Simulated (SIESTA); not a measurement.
Crystal: DyN.

```xyz
2
Lattice="0.0000 2.4525 2.4525 2.4525 0.0000 2.4525 2.4525 2.4525 0.0000" Properties=species:S:1:pos:R:3 pbc="T T T"
Dy    0.0000    0.0000    0.0000
N     2.4525    2.4525    2.4525
```

Base run:

| Quantity | Value |
| --- | --- |
| Program | SIESTA 5.4.2 |
| Functional | LDA |
| Potentials or basis | PseudoDojo 0.4 standard with PseudoDojo 3+ lanthanides (4f in the core) (PBE and LDA files) |
| Basis | DZP (energy shift 0.003 Ry; two zetas on semicore shells) |
| Grid cutoff | 800 Ry |
| Energy shift | 0.003 Ry |
| k mesh | 9 × 9 × 9 |
| Occupations | fermi-dirac, width 0.05 eV |
| Spin | collinear spin, ferromagnetic start |
| Starting moments | [5.0, 0.0] μB |

Its results: band gap on the k mesh none (metal or under the smearing width); pressure -8.2 GPa; net moment 0.00 μB per cell.

Task: The run is repeated on the same cell with these changes: functional from LDA to BLYP; potentials or basis from PseudoDojo 0.4 standard with PseudoDojo 3+ lanthanides (4f in the core) (PBE and LDA files) to PseudoDojo 0.4 standard with PseudoDojo 3+ lanthanides (4f in the core) (PBE files). What comes out?

Result: Band gap on the k mesh 0.12 eV, indirect (least direct gap 0.49 eV); pressure 6.2 GPa; net moment 0.00 μB per cell.

Caveats: the magnetic or orbital state may not be the lowest; the potentials were made for another functional, which shifts forces and pressure; short orbitals over semicore shells can move pressures by several GPa; spin-orbit coupling is left out, which moves the levels of the heavy elements; the 4f electrons are frozen in the core as for a trivalent ion, so they carry no moment and show no levels; the basis of atomic orbitals isn't converged, which shifts pressures, moduli and gaps.

A k mesh can miss the band edges.

Not every run made on this cell is shown here.

Wall times with 2 atoms in the input: LDA band structure, 1.9 min on one thread of Intel Xeon 6975P-C (Granite Rapids); BLYP band structure, 2.7 min on one thread of Arm Neoverse V1. Launch command of the longer: `siesta DyN.fdf > DyN.out 2>&1`. This isn't a like-for-like benchmark. The hosts were shared with other jobs.
